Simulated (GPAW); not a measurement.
Sc3InN in GPAW: convergence with plane-wave cutoff (eV)

Input of the first run (plane-wave cutoff (eV) 300); the others differ in this setting and in those tied to it:

The input run.py:

```python
from ase import Atoms
from ase.dft.bandgap import bandgap
from ase.io import write
from ase.units import GPa
from gpaw import GPAW, PW

atoms = Atoms(['In', 'Sc', 'Sc', 'Sc', 'N'],
              cell=[[4.4482, 0.0, 0.0],
                    [0.0, 4.4482, 0.0],
                    [0.0, 0.0, 4.4482]],
              scaled_positions=[[0.0, 0.0, 0.0],
                                [0.5, 0.0, 0.5],
                                [0.0, 0.5, 0.5],
                                [0.5, 0.5, 0.0],
                                [0.5, 0.5, 0.5]],
              pbc=True)

calc = GPAW(mode=PW(300),
            xc='LDA',
            kpts={'size': (5, 5, 5), 'gamma': True},
            occupations={'name': 'fermi-dirac', 'width': 0.05},
            nbands=46,
            convergence={'density': 1e-05, 'energy': 1e-05},
            maxiter=100,
            txt='gpaw.txt')
atoms.calc = calc
energy = atoms.get_potential_energy()
forces = atoms.get_forces()
stress = atoms.get_stress()
calc.write('gs.gpw')
write('result.traj', atoms)
print(f'Energy: {energy:.6f} eV')
print('Forces (eV/A):')
print(forces.round(4))
print('Stress (GPa):', (stress / GPa).round(3))
print('Fermi level:', round(calc.get_fermi_level(), 4), 'eV')
print(f'Gap: {bandgap(calc)[0]:.4f} eV, direct: {bandgap(calc, direct=True)[0]:.4f} eV')
```

Potentials or basis: the program's PAW data sets (release 1.2.1) made for this functional, pw.

Launch:

```console
$ OMP_NUM_THREADS=1 python run.py
```

Hardware: 1 thread of Arm Neoverse V2, on a shared host.

Problem. The values tried are 300, 350, 400, 500, 600, 700, 800, 1000, 1200, loosest first. From which on does the energy stay within 1 meV/atom of the tightest run that finished?

Solution. From 1000 on.

```tsv
plane-wave cutoff (eV)	energy less the tightest run, at zero smearing (meV/atom)	pressure (GPa)	SCF cycles	CPU time (s)	peak memory (GiB)
300	1213.33	-26.08	14	13	0.15
350	742.84	-22.05	15	13	0.16
400	427.14	-17.52	12	17	0.17
500	130.95	-10.96	14	25	0.19
600	37.19	-7.96	12	31	0.21
700	9.84	-6.80	12	36	0.22
800	2.43	-6.39	14	48	0.25
1000	0.28	-6.24	14	72	0.31
1200	0.00	-6.24	14	80	0.35
```

Against the tightest run, the pressure stays within 0.1 GPa from 1000 on. The tightest run that finished is the yardstick and may itself not be fully converged.
